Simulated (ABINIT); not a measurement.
Crystal: MgSe.

```
Se Mg
1.0
     0.00000    2.96893    2.96893
     2.96893    0.00000    2.96893
     2.96893    2.96893    0.00000
Se Mg
1 1
Direct
  0.75000 0.75000 0.75000
  0.00000 0.00000 0.00000
```

The cell comes from a database or a generator and needn't be the stable form of this composition.

Base run:

* Program: ABINIT 10.8.3 (patched build)
* Functional: TB-mBJ
* Potentials or basis: JTH PAW LDA v2.0
* Cutoff: 626 eV
* k mesh: 8 × 8 × 8
* Occupations: fermi-dirac, width 0.05 eV
* Spin: no spin polarisation

Its results: band gap on the k mesh 4.19 eV, direct.

Task: The run is repeated on the same cell with these changes: functional from TB-mBJ to r2SCAN; potentials or basis from JTH PAW LDA v2.0 to JTH PAW PBE v2.0. What comes out?

Result: Band gap on the k mesh 3.36 eV, direct.

Caveats: the constant c of TB-mBJ comes from the pseudo density here, which moves gaps by up to 0.3 eV between sets of potentials (some runs).

Wall time of the runs with 2 atoms in the input: r2SCAN band structure, 5.1 min; TB-mBJ band structure, 8.1 min. They ran on one thread of Arm Neoverse V1. The times give a sense of scale, and aren't a controlled comparison. The hosts were shared with other jobs, which can slow a run.
